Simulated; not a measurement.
# Gd2Br3: two electronic states of one cell

Aim: solve Gd2Br3 (a database structure at a slightly changed volume) from each of its saved states, at one geometry and mesh, and see which is lowest and how they differ.

Computed, not measured: unnamed code, DFT, PBE, plane waves, PAW.

## Step 1: The cell

Symmetry: C2/m, No. 12, monoclinic system. Conventional cell: a = 16.522 Å, b = 4.008 Å, c = 10.821 Å, α = 90.00°, β = 119.27°, γ = 90.00°. Around Br (site symmetry m) lie 3 Gd at 2.90 to 2.95 Å. Around Br (site symmetry m) lie 3 Gd at 2.93 to 2.97 Å. Gd (site symmetry m) has 4 Br at 2.95 to 2.97 Å and 1 Gd at 3.36 Å as nearest neighbours. Gd (site symmetry m) has 5 Br at 2.90 to 3.03 Å as nearest neighbours. Around Br (site symmetry m) lie 3 Gd at 3.03 Å.

As a file:

```xyz
10
Lattice="8.2610 2.0041 0.0000 8.2610 -2.0041 0.0000 5.2907 0.0000 -9.4395" Properties=species:S:1:pos:R:3 pbc="T T T"
Br   19.6025    0.0000   -6.9022
Br    2.2103    0.0000   -2.5374
Br   13.3648    0.0000   -1.1205
Br    8.4479    0.0000   -8.3191
Gd   11.9314    0.0000   -8.9893
Gd    9.8814    0.0000   -0.4503
Gd    5.9805    0.0000   -6.7408
Gd   15.8323    0.0000   -2.6988
Br   13.4788    0.0000   -4.6018
Br    8.3339    0.0000   -4.8378
```

The states: A, Gd5 up, Gd6 down, Gd7 up, Gd8 down (collinear spin); B, Gd5 up, Gd6 up, Gd7 up, Gd8 up (collinear spin). Each run reads its own saved solution as saved_state.

## Step 2: Run from state A

input.yaml reads:

```yaml
crystal:
  lattice:
    - [8.26101586, 2.00411903, 0.0]
    - [8.26101586, -2.00411903, 0.0]
    - [5.29073334, 0.0, -9.43954654]
  atoms:
    - { symbol: Br, position: [0.9523, 0.9523, 0.7312] }
    - { symbol: Br, position: [0.0477, 0.0477, 0.2688] }
    - { symbol: Br, position: [0.7709, 0.7709, 0.1187] }
    - { symbol: Br, position: [0.2291, 0.2291, 0.8813] }
    - { symbol: Gd, position: [0.4172, 0.4172, 0.9523] }
    - { symbol: Gd, position: [0.5828, 0.5828, 0.0477] }
    - { symbol: Gd, position: [0.1333, 0.1333, 0.7141] }
    - { symbol: Gd, position: [0.8667, 0.8667, 0.2859] }
    - { symbol: Br, position: [0.6597, 0.6597, 0.4875] }
    - { symbol: Br, position: [0.3403, 0.3403, 0.5125] }
  symmetry: { detect: false, time_reversal: true }
kpoints:
  mp_grid: { grid: [5, 5, 2], shift: [0, 0, 0] }
  band_path:
    path:
      - [0.0, 0.0, 0.0]
      - [0.26933585, -0.26933585, 0.0]
      - [-0.26933585, -0.73066415, 0.0]
      - [-0.5, -0.5, 0.0]
      - [0.0, 0.0, 0.0]
      - [-0.5, -0.5, -0.5]
      - [-0.2549015, -0.7450985, -0.5]
      - [0.2549015, -0.2549015, -0.5]
      - [0.0, 0.0, -0.5]
      - [0.0, 0.0, 0.0]
      - [0.0, -0.5, -0.5]
    npoints: 7
magnetization:
  spin_polarized: true
scf:
  occupations: { method: fermi_dirac }
  lower_state_search: "off"
  max_iter: 200
hamiltonian:
  pseudopotentials: { kind: paw }
  xc: pbe
basis:
  ecutwfc: 420
  fft_grid_basis: typed
output:
  forces: true
  stress: true
  eigenvalues: true
  bader: true
  populations: true
  elf: true
  write_potential: true
  volumetric_format: npy
  dos:
    e_range: [-12, 8]
    de: 0.05
    projected: { site_lists: { Br: [Br], Gd: [Gd] } }
checkpoint:
  read: saved_state
```

On the command line:

```console
$ dft run input.yaml --threads 2 --pin off --max-ram 5120MiB --backend cpu --events-out ev --progress --plain --runs-dir out
```

## Step 4: State B: the run

input.yaml reads:

```yaml
crystal:
  lattice:
    - [8.26101586, 2.00411903, 0.0]
    - [8.26101586, -2.00411903, 0.0]
    - [5.29073334, 0.0, -9.43954654]
  atoms:
    - { symbol: Br, position: [0.9523, 0.9523, 0.7312] }
    - { symbol: Br, position: [0.0477, 0.0477, 0.2688] }
    - { symbol: Br, position: [0.7709, 0.7709, 0.1187] }
    - { symbol: Br, position: [0.2291, 0.2291, 0.8813] }
    - { symbol: Gd, position: [0.4172, 0.4172, 0.9523], spin: 7.0 }
    - { symbol: Gd, position: [0.5828, 0.5828, 0.0477], spin: 7.0 }
    - { symbol: Gd, position: [0.1333, 0.1333, 0.7141], spin: 7.0 }
    - { symbol: Gd, position: [0.8667, 0.8667, 0.2859], spin: 7.0 }
    - { symbol: Br, position: [0.6597, 0.6597, 0.4875] }
    - { symbol: Br, position: [0.3403, 0.3403, 0.5125] }
kpoints:
  mp_grid: { grid: [5, 5, 2], shift: [0, 0, 0] }
magnetization:
  spin_polarized: true
scf:
  occupations: { method: fermi_dirac }
  lower_state_search: "off"
  max_iter: 200
hamiltonian:
  pseudopotentials: { kind: paw }
  xc: pbe
basis:
  ecutwfc: 420
  fft_grid_basis: typed
output:
  forces: true
  stress: true
  eigenvalues: true
  populations: true
  elf: true
  write_potential: true
  volumetric_format: npy
  dos:
    e_range: [-12, 8]
    de: 0.05
    projected: { site_lists: { Br: [Br], Gd: [Gd] } }
checkpoint:
  read: saved_state
```

(Steps that only read results are left out.)

Before running it: what results should come out? Wanted: for each run, free energy; largest site moment; size of the net moment; gap; pressure; largest force.

As calculated:

| state | free energy (meV/atom) | largest site moment (μB) | size of the net moment (μB/cell) | gap (eV) | pressure (GPa) | largest force (eV/Å) | SCF cycles |
| --- | --- | --- | --- | --- | --- | --- | --- |
| A | 0.0 | 6.93 | 0.00 | 0.34 | 0.8 | 0.42 | 16 |
| B | 0.8 | 6.87 | 28.01 | narrow gap | 0.9 | 0.39 | 19 |

**Reading.** States A and B are level within 1 meV per atom.

Keep in mind: an open f shell without a U or exact exchange, whose levels then sit too near the Fermi level; a band edge lies within two smearing widths of the Fermi level; the k mesh is coarse for a cell without a gap; the gap is not wide against the smearing.

Of two timed runs behind this (inputs of 10 atoms), the shorter needed 74 s of wall time and the longer 5.4 min, on 2 threads of Arm Neoverse V1. The hosts were shared with other jobs. The program was a development build.
